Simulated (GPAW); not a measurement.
Set up this calculation in GPAW 26.7.0, as an ASE script.

```
Task                : single point
Functional          : RPBE
Potentials or basis : the program's PAW data sets (release 1.2.1) made for this functional
Cutoff              : 600 eV
Basis               : pw
k mesh              : 8 × 8 × 8
Occupations         : gaussian, width 0.1 eV
Spin                : no spin polarisation
Maxiter             : 150
```

InTe:

```
CELL_PARAMETERS angstrom
0.00000 3.08000 3.08000
3.08000 0.00000 3.08000
3.08000 3.08000 0.00000
ATOMIC_POSITIONS crystal
Te 0.50000 0.50000 0.50000
In 0.00000 0.00000 0.00000
```

The input as run:

run.py

```python
from ase import Atoms
from ase.dft.bandgap import bandgap
from ase.io import write
from ase.units import GPa
from gpaw import GPAW, PW

atoms = Atoms(['Te', 'In'],
              cell=[[0.0, 3.08, 3.08],
                    [3.08, 0.0, 3.08],
                    [3.08, 3.08, 0.0]],
              scaled_positions=[[0.5, 0.5, 0.5],
                                [0.0, 0.0, 0.0]],
              pbc=True)

calc = GPAW(mode=PW(600),
            xc='RPBE',
            kpts={'size': (8, 8, 8), 'gamma': True},
            occupations={'name': 'methfessel-paxton', 'order': 0, 'width': 0.1},
            nbands=18,
            convergence={'density': 1e-05, 'energy': 1e-05},
            maxiter=150,
            txt='gpaw.txt')
atoms.calc = calc
energy = atoms.get_potential_energy()
forces = atoms.get_forces()
stress = atoms.get_stress()
calc.write('gs.gpw')
write('result.traj', atoms)
print(f'Energy: {energy:.6f} eV')
print('Forces (eV/A):')
print(forces.round(4))
print('Stress (GPa):', (stress / GPa).round(3))
print('Fermi level:', round(calc.get_fermi_level(), 4), 'eV')
print(f'Gap: {bandgap(calc)[0]:.4f} eV, direct: {bandgap(calc, direct=True)[0]:.4f} eV')
```

Potentials or basis: the program's PAW data sets (release 1.2.1) made for this functional, pw.

Launch:

```console
$ OMP_NUM_THREADS=1 python run.py
```

Results of the run:

```json
{
 "Pressure": "4.3 GPa",
 "Band gap on the k mesh": "none (metal or under the smearing width)"
}
```

It took 16 s on 1 thread of Arm Neoverse V1 (shared host), peak memory 0.17 GiB.
